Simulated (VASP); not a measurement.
Crystal: HfTe2.

```
Hf Te
1.0
     3.99240    0.00000    0.00000
    -1.99620    3.45752    0.00000
     0.00000    0.00000    7.03236
Hf Te
1 2
Direct
  0.00000 0.00000 0.00000
  0.33333 0.66667 0.24730
  0.66667 0.33333 0.75270
```

The cell is a database's computed one.

- Program: VASP 6.6.1
- Task: relaxation of cell and atoms
- Functional: rev-vdW-DF2
- Potentials or basis: VASP PAW PBE potentials, release 64 (Hf_pv, Te)
- Cutoff: 600 eV
- k mesh: 12 × 12 × 5
- Occupations: methfessel-paxton, width 0.1 eV
- Spin: no spin polarisation

At the start: pressure -0.6 GPa; volume 32.36 Å³/atom.

**Question.** Where does the relaxation end?

**Answer.** Over 17 steps the energy falls by 14.6 meV/atom and the volume is 29.74 Å³/atom (-8.1 %); space group P-3m1 (No. 164, to 0.05 Å).

Step by step:
```
step  energy change (eV)  largest force (eV/Å)  pressure (GPa)  volume (Å³)
   1              0.0000                0.2049           -0.65        97.07
   2             -0.0091                0.2909            0.12        95.25
   3             -0.0107                0.3513            0.66        94.06
   4             -0.0159                0.2755            0.45        93.79
   5             -0.0222                0.0457           -0.19        92.98
   6             -0.0249                0.0475           -0.15        92.58
   7             -0.0319                0.0505            0.06        91.38
   8             -0.0394                0.0507            0.49        89.00
   9             -0.0398                0.0442            0.70        87.96
  10             -0.0419                0.0904            0.00        88.35
  11             -0.0420                0.0693            0.11        88.29
  12             -0.0427                0.0500            0.12        88.44
  13             -0.0435                0.0020            0.12        88.83
  14             -0.0435                0.0298           -0.10        89.18
  15             -0.0436                0.0186           -0.03        89.06
  16             -0.0436                0.0161           -0.02        89.10
  17             -0.0437                0.0094           -0.01        89.22
```

Final structure:
```
Hf Te
1.0
     3.92977    0.00000    0.00000
    -1.96488    3.40328    0.00000
     0.00000    0.00000    6.67105
Hf Te
1 2
Direct
  0.00000 0.00000 0.00000
  0.33333 0.66667 0.26677
  0.66667 0.33333 0.73323
```

Caveat: the PAW data sets were made with another functional, which shifts forces and pressure a little.

Time and hardware: the rev-vdW-DF2 cell relaxation behind this (3 atoms in its input) took 29 min (wall time) on one MPI rank of Intel Xeon 6975P-C (Granite Rapids). The command was `mpirun -np 1 vasp_std > vasp.out`. The host was shared with other jobs, which can slow a run.
